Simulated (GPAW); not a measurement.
Runs of GPAW 26.7.0 on Sn. It takes space group Fd-3m (No. 227, cubic). Conventional cell: a = 6.467 Å, b = 6.467 Å, c = 6.467 Å, α = 90.00°, β = 90.00°, γ = 90.00°. Sn (site symmetry -43m) is surrounded by 4 Sn at 2.80 Å. This isn't the form of Sn at room conditions, which is tetragonal (white tin).

```csv
task,level,potentials or basis,cell,optimizer,fmax,max steps,convergence,band path,gap on the mesh (eV),pressure (GPa),relaxed volume (Å³/atom)
relaxation of cell and atoms,PBE+D4,"GPAW PAW data sets (gpaw-data 1.2.1), pw",relaxed,LBFGS,0.02 eV/Å,40,density=1e-05 forces=0.0001,-,none,0.1,35.09
band structure,RPBE,"the program's PAW data sets (release 1.2.1) made for this functional, pw",as given,-,-,-,-,"GXWKGLUWLK,UX",-,5.0,-
relaxation of cell and atoms,BLYP+D4,"PAW data sets generated in the run's folder for this functional, pw",relaxed to 5 GPa,BFGS,0.02 eV/Å,100,density=1e-05 forces=0.0001,-,none,5.0,-
relaxation of cell and atoms,PBEsol+D4,"PAW data sets generated in the run's folder for this functional, pw",relaxed,BFGS,0.01 eV/Å,60,density=1e-05 forces=0.0001,-,none,0.0,34.08
band structure,revPBE,"the program's PAW data sets (release 1.2.1) made for this functional, pw",as given,-,-,-,-,"GXWKGLUWLK,UX",-,(a),-
```

Alike in all rows: no spin polarisation; k mesh 7 × 7 × 7; cutoff (eV) 600; smearing fermi-dirac 0.05 eV.

Question: Fill in the values left out.

Answer: (a) 4.6.

Caveats: the real-space grid changes only in steps as the cell moves (some runs); pairwise dispersion overbinds metals, which lowers pressure and volume (some runs); spin-orbit coupling is left out, which moves the levels of the heavy elements (some runs).

A k mesh can miss the band edges, and the runs leave out spin-orbit coupling on Sn.

A gap of «none» marks a metal or a gap under the smearing width.

Wall-clock times with 2 atoms in the input: BLYP+D4 cell relaxation, 77 s; PBEsol+D4 cell relaxation, 94 s; PBE+D4 cell relaxation, 1.7 min; revPBE band structure, 2.6 min; RPBE band structure, 2.7 min. They ran on one thread of Arm Neoverse N1 or Arm Neoverse V1. This isn't a like-for-like benchmark. The hosts were shared, so the times are rough.
